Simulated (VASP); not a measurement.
Runs of VASP 6.6.1 on SnAu (Yuanjiangite). It takes space group P6_3/mmc (No. 194, hexagonal). The conventional cell has a = 4.328 Å, b = 4.328 Å, c = 5.563 Å, α = 90.00°, β = 90.00°, γ = 120.00°. Sn (site symmetry -6m2) has 6 Au at 2.86 Å as nearest neighbours. Around Au (site symmetry -3m) lie 2 Au at 2.78 Å and 6 Sn at 2.86 Å. 

| task | level | potentials or basis | spin | cell | k mesh | cutoff (eV) | k mesh for the DOS | occupations for the DOS | pressure (GPa) |
| --- | --- | --- | --- | --- | --- | --- | --- | --- | --- |
| band structure | PBE | VASP PAW PBE potentials, release 64 (Sn_d, Au) | off | P6_3/mmc, 22.56 Å³/atom | 12 × 12 × 7 | 520 | - | - | 4.8 |
| band structure | LDA | VASP PAW LDA potentials, release 64 (Sn_d, Au) | off | P6_3/mmc, 22.56 Å³/atom | 12 × 12 × 7 | 520 | - | - | -2.3 |
| relaxation of cell and atoms | PBEsol | VASP PAW PBE potentials, release 64 (Sn_d, Au) | off | relaxed | 12 × 12 × 7 | 600 | - | - | 0.0 |
| band structure | PBE | VASP PAW PBE potentials, release 64 (Sn_d, Au) | SOC, no magnetisation | P6_3/mmc, 22.56 Å³/atom | 6 × 6 × 4 | 520 | - | - | 4.1 |
| band structure | r2SCAN | VASP PAW PBE potentials, release 64 (Sn_d, Au) | off | P6_3/mmc, 22.56 Å³/atom | 12 × 12 × 7 | 520 | - | - | (a) |

Alike in all rows: smearing methfessel-paxton 0.1 eV.

Question: Estimate the missing entries.

Answer: (a) 1.9.

Caveats: the PAW data sets were made with another functional, which shifts forces and pressure a little (some runs).

Wall time of the runs with 4 atoms in the input: PBE band structure, 3.7 min; LDA band structure, 3.8 min; PBEsol cell relaxation, 4.8 min; r2SCAN band structure, 12 min; PBE band structure with spin-orbit coupling, 14 min. They ran on one MPI rank of Intel Xeon 6975P-C (Granite Rapids). Launch command of the longest: `mpirun -np 1 vasp_ncl > vasp.out`. This isn't a like-for-like benchmark. The hosts were shared with other jobs, which can slow a run.
